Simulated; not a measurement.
# CuO (Tenorite) (Cc): equation of state

How stiff is CuO (Tenorite) in PBEsol, and what volume does it want? The cell is scaled to several volumes.

All numbers are computed with an electronic-structure code; they aren't measurements. Logs are shortened: lines on timing, memory, paths and dates and some standing lists are left out, and cuts for length are marked.

## (1) The crystal as given

It takes space group Cc (No. 9, monoclinic). Conventional cell: a = 4.689 Å, b = 3.427 Å, c = 5.132 Å, α = 90.00°, β = 99.65°, γ = 90.00°. Cu (site symmetry 1) is surrounded by 4 O at 1.91 to 2.02 Å. Around O (site symmetry 1) lie 4 Cu at 1.91 to 2.02 Å.

## (2) Equation of state, PBEsol

Potentials or basis: all-electron LAPW, scalar-relativistic.

No new run: the results of the series are fitted here.

Results:

| Item | Value |
| --- | --- |
| Equilibrium volume | 10.01 Å³/atom |
| Bulk modulus at fixed shape and positions | 185 GPa |
| Pressure derivative of the bulk modulus | 4.7 |

Energy against volume, from the lowest point:
```tsv
volume (Å³/atom)	energy (meV/atom)
9.553	12.97
9.756	3.73
9.959	0.00
10.163	1.19
10.366	6.77
10.569	16.25
10.772	29.21
```

Caveat: the cell was scaled at fixed shape and fractional positions, which overstates the stiffness of a crystal with free parameters, most of all of layers and chains; the run has no spin polarisation.

Cost: a run of the PBEsol equation of state behind this (4 atoms in its input) needed 12 min on 2 threads of Arm Neoverse V2. The host was shared, and the program was a development build.
